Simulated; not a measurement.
## Two states of Na₂Ti₂Sb₂O

```xyz
7
Lattice="-2.0891 2.0891 8.3299 2.0891 -2.0891 8.3299 2.0891 2.0891 -8.3299" Properties=species:S:1:pos:R:3 pbc="T T T"
Sb    0.0000    0.0000    2.0240
Sb    0.0000    0.0000   14.6358
Na    0.0000    0.0000    5.3111
Na    0.0000    0.0000   11.3486
Ti    0.0000    2.0891    0.0000
Ti    2.0891    0.0000    0.0000
O     0.0000    0.0000    8.3299
```

The numbers come from plane-wave PAW DFT: PBE, with U_eff = 2.06 eV on Ti d, U_eff = 3.01 eV on O p (all-electron-ortho-atomic projectors), 420 eV, 6×6×6 Γ-centred k points, fermi-dirac occupations (width 0.1 eV). Nothing was relaxed.

State A: Ti5 down, Ti6 up (collinear spin). State B: Ti5 up, Ti6 up (collinear spin).

Task: Compare the two self-consistent states.

Result: State B is lower by 1.2 meV an atom at zero smearing; in free energy at this smearing B lies -2.2 meV an atom from A. So small a gap isn't resolved on this mesh where a state is a metal.

```csv
state,free energy (meV/atom),largest moment in a small sphere (μB),net moment (μB/cell),gap on mesh (eV),pressure (GPa),largest force (eV/Å)
A,2.2,0.54,0.00,metal,1.9,0.05
B,0.0,0.73,1.98,metal,2.3,0.04
```

Origin: a database entry at a rescaled volume. Caveats: the k mesh is coarse if the cell is a metal.

Time and hardware: of two timed runs behind this (inputs of 7 atoms), the shorter took 5.7 min of wall time and the longer 6.6 min, on one thread of Arm Neoverse V2. Launch command: `dft run input.yaml --threads 1 --pin off --max-ram 2560MiB --backend cpu --events-out ev --progress --plain --runs-dir out`. The hosts were shared, so the times are rough. The program was a development build.
